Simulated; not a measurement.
A run of the program:

File input.yaml:

```yaml
crystal:
  lattice:
    - [0.0, 2.5018658076, 2.5018658076]
    - [2.5018658076, 0.0, 2.5018658076]
    - [2.5018658076, 2.5018658076, 0.0]
  atoms:
    - { symbol: "Y", position: [0.0, 0.0, 0.0], spin: 0.5 }
    - { symbol: "N", position: [0.5, 0.5, 0.5] }
kpoints:
  mp_grid: { grid: [9, 9, 9] }
  band_path:
    path:
      - [0.0, 0.0, 0.0]
      - [0.5, 0.0, 0.5]
      - [0.5, 0.25, 0.75]
      - [0.375, 0.375, 0.75]
      - [0.0, 0.0, 0.0]
      - [0.5, 0.5, 0.5]
      - [0.625, 0.25, 0.625]
      - [0.5, 0.25, 0.75]
    npoints: 8
scf:
  occupations: { method: gaussian, width: 0.05 }
hamiltonian:
  xc: pbe
  dispersion: d3bj
  pseudopotentials: { kind: all_electron, lapw: { basis_error: 0.001 } }
magnetization:
  spin_polarized: true
output:
  forces: true
  stress: true
  eigenvalues: true
  fatbands: true
  dos: { projected: true, de: 0.1, e_range: [-10, 10] }
  populations: true
basis:
  ecutwfc: 500
```

Potentials or basis: all-electron LAPW, scalar-relativistic.

Run with:

```sh
$ dft run input.yaml --threads 1 --pin off --max-ram 2560MiB --backend cpu --events-out ev --progress --plain --runs-dir out
```

Hardware: 1 thread of Intel(R) Xeon(R) Platinum 8259CL CPU @ 2.50GHz (Skylake/Cascade Lake), on a shared host.

Task: Estimate the wall time of this run.

Result: It took 86 s on 1 thread of Intel(R) Xeon(R) Platinum 8259CL CPU @ 2.50GHz (Skylake/Cascade Lake), on a shared host, peak memory 0.63 GiB. Counts: scf iterations 12, plane waves 821, k points 35, bands 23.
